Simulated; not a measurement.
**Si3N4 with Si replacing N: gradients before and after relaxing the atoms**

Start: a supercell of Si3N4 (space group P6_3) built from a structure deposited in the COD, with all atoms left at the host's positions.

```
CELL_PARAMETERS angstrom
7.59500 0.00000 0.00000
-3.79750 6.57746 0.00000
0.00000 0.00000 8.70690
ATOMIC_POSITIONS crystal
Si 0.76870 0.17440 0.08333
Si 0.76870 0.17440 0.41667
Si 0.76870 0.17440 0.75000
Si 0.59430 0.76870 0.25000
Si 0.59430 0.76870 0.58333
Si 0.59430 0.76870 0.91667
Si 0.82560 0.59430 0.08333
Si 0.82560 0.59430 0.41667
Si 0.82560 0.59430 0.75000
Si 0.23130 0.82560 0.25000
Si 0.23130 0.82560 0.58333
Si 0.23130 0.82560 0.91667
Si 0.40570 0.23130 0.08333
Si 0.40570 0.23130 0.41667
Si 0.40570 0.23130 0.75000
Si 0.17440 0.40570 0.25000
Si 0.17440 0.40570 0.58333
Si 0.17440 0.40570 0.91667
Si 0.02970 0.32950 0.08833
N 0.02970 0.32950 0.42167
N 0.02970 0.32950 0.75500
N 0.70020 0.02970 0.25500
N 0.70020 0.02970 0.58833
N 0.70020 0.02970 0.92167
N 0.67050 0.70020 0.08833
N 0.67050 0.70020 0.42167
N 0.67050 0.70020 0.75500
N 0.97030 0.67050 0.25500
N 0.97030 0.67050 0.58833
N 0.97030 0.67050 0.92167
N 0.29980 0.97030 0.08833
N 0.29980 0.97030 0.42167
N 0.29980 0.97030 0.75500
N 0.32950 0.29980 0.25500
N 0.32950 0.29980 0.58833
N 0.32950 0.29980 0.92167
N 0.33333 0.66667 0.07813
N 0.33333 0.66667 0.41147
N 0.33333 0.66667 0.74480
N 0.66667 0.33333 0.24480
N 0.66667 0.33333 0.57813
N 0.66667 0.33333 0.91147
```

Sites (sets of like atoms) are named by element and the number of their first atom in this list.

Computed with an electronic-structure code: DFT, PBE, plane waves and PAW, scalar-relativistic, 420 eV cutoff, Γ-centred 3×3×2 k-points, Fermi–Dirac smearing 0.01 eV, cell charge -1.

The largest force at the start is 22 eV/Å. Relaxing the ions at fixed cell moves them by 1.315 Å at most (atom 37, N) and 0.509 Å rms.

| site | atom | moved (Å) | first shell before | first shell after | V_zz before (10²¹ V/m²) | η before |
| --- | --- | --- | --- | --- | --- | --- |
| Si1 | 1 | 0.424 | 2 N at 1.70–1.77 Å, 1 Si at 1.73 Å | 3 N at 1.74 Å, 1 Si at 2.10 Å | -9.59 | 0.60 |
| Si12 | 12 | 0.194 | 3 N at 1.70–1.77 Å | 4 N at 1.73–1.75 Å | 5.69 | 0.43 |
| Si13 | 13 | 0.253 | 3 N at 1.70–1.77 Å | 4 N at 1.67–1.75 Å | 5.56 | 0.44 |
| Si15 | 15 | 0.225 | 3 N at 1.70–1.77 Å | 4 N at 1.72–1.73 Å | 5.29 | 0.38 |
| Si16 | 16 | 0.386 | 1 Si at 1.70 Å, 2 N at 1.73–1.77 Å | 3 N at 1.71–1.73 Å, 1 Si at 2.08 Å | -11.43 | 0.64 |
| Si18 | 18 | 0.098 | 2 N at 1.70–1.73 Å, 1 Si at 1.77 Å | 3 N at 1.71–1.73 Å, 1 Si at 2.08 Å | -10.23 | 0.93 |
| Si19 | 19 | 0.655 | 3 Si at 1.70–1.77 Å | 4 Si at 2.08–2.35 Å | 8.54 | 0.31 |
| N21 | 21 | 0.137 | 3 Si at 1.70–1.77 Å | 3 Si at 1.68–1.72 Å | -4.10 | 0.08 |
| N24 | 24 | 0.168 | 3 Si at 1.70–1.77 Å | 3 Si at 1.71–1.74 Å | -4.16 | 0.31 |
| N31 | 31 | 0.194 | 3 Si at 1.70–1.77 Å | 3 Si at 1.75 Å | -4.73 | 0.35 |
| N37 | 37 | 1.315 | 6 Si at 2.23–2.29 Å; also 1 Si at 2.45 Å | 3 Si at 1.71–1.73 Å | 4.05 | 0.15 |
| N38 | 38 | 1.059 | 6 Si at 2.23–2.29 Å | 3 Si at 1.71–1.73 Å | 4.49 | 0.12 |
| N39 | 39 | 1.187 | 6 Si at 2.23–2.29 Å | 3 Si at 1.72 Å | 4.52 | 0.11 |
| N40 | 40 | 1.201 | 6 Si at 2.23–2.29 Å | 3 Si at 1.67–1.78 Å | 4.58 | 0.25 |
| N41 | 41 | 1.201 | 6 Si at 2.23–2.29 Å | 3 Si at 1.73–1.74 Å | 4.49 | 0.12 |
| N42 | 42 | 1.177 | 6 Si at 2.23–2.29 Å | 3 Si at 1.73–1.74 Å | 4.50 | 0.21 |

Task: How do the gradients change?

Result: 

```tsv
site	atom	V_zz after	η after	change of V_zz
Si1	1	-2.60	0.01	+6.99
Si12	12	-1.56	0.81	-7.25
Si13	13	2.79	0.13	–
Si15	15	-0.95	0.97	-6.24
Si16	16	-4.36	0.26	+7.07
Si18	18	-4.36	0.26	+5.87
Si19	19	-1.22	0.79	–
N21	21	-3.81	0.78	+0.29
N24	24	-4.95	0.41	-0.79
N31	31	-4.31	0.11	+0.42
N37	37	-4.79	0.42	-8.84
N38	38	-4.79	0.42	-9.28
N39	39	-5.00	0.14	-9.52
N40	40	3.55	0.96	–
N41	41	-4.79	0.08	-9.28
N42	42	-4.79	0.08	-9.29
```

The largest change of V_zz along a kept axis is on N39, from 4.52 to -5.00. In per cent, |V_zz| changes by -73 to -57 on Si, -9 to +19 on N (all sites that start above 2, bar those whose gradient vanishes or changes sign or whose main axis turns by over 40°). Where |V_zz| stays above 0.1 and the axes keep their order, η moves most on N21, from 0.08 to 0.78. On Si16, Si18, N42, N38, N41, Si9, N30, N28 (not all in the table) V_xx and V_yy change places (or their axes turn by over 50°), so the two values of η hide a larger change. V_zz changes sign on Si12 (axis turned by 22°), Si15 (same axis), N39 (same axis), N42 (same axis), N38 (axis turned by 17°), N41 (same axis), N37 (axis turned by 14°), Si10 (axis turned by 25°) and 2 more sites (not all in the table). On Si19, Si13, N40, Si17, Si5, Si7, Si2, Si4 and 4 more sites (not all in the table) the largest principal value lies along another axis in the second run, so the two V_zz can't be compared directly. The table leaves out 26 of the 42 sites, with |V_zz| up to 5.83; their tensors move by 6.87 at most along any direction. The statements above cover all sites. The electronic state changes along with the positions (a gap opens), so the changes aren't those of geometry alone. The host's own positions weren't relaxed first, so part of the change far from the defect can be the host's relaxation.

The defect repeats with the cell of 42 atoms, so it feels its images: sites between two images don't show the values beside a lone defect, and zeros or small values of η there can come from the images' arrangement. N and Si carry a gradient in the pure host already, so the values there aren't the defect's effect alone. A uniform background compensates the cell's charge.
Before: The run isn't spin-polarised, and a state with spin may lie lower. Forces reach 2.5 eV/Å even beyond 5.5 Å from the defect, so the host's positions may themselves be off equilibrium. The defect cell has no gap above 0.1 eV on its mesh, so the values can hang on the smearing and the k-mesh. The cell keeps the host's lattice, where the PBE pressure is 12 GPa (in a charged cell this depends on the convention for the mean potential). The neighbours have not yet relaxed around the defect (largest force 22 eV/Å), so the values at and beside it are those of a strained start, not of the defect in a real crystal.
After: The cell keeps the host's lattice, where the PBE pressure is 15 GPa (in a charged cell this depends on the convention for the mean potential).

Run times: of two timed runs behind this (inputs of 42 atoms), the shorter needed 2.1 min of wall time and the longer 14 min, on one thread of Intel Xeon Platinum 8259CL (Skylake/Cascade Lake). Launch command: `dft run input.yaml --threads 1 --pin off --max-ram 3072MiB --backend cpu --events-out ev --progress --plain --runs-dir out`. The machines were shared, and the program was a development build.
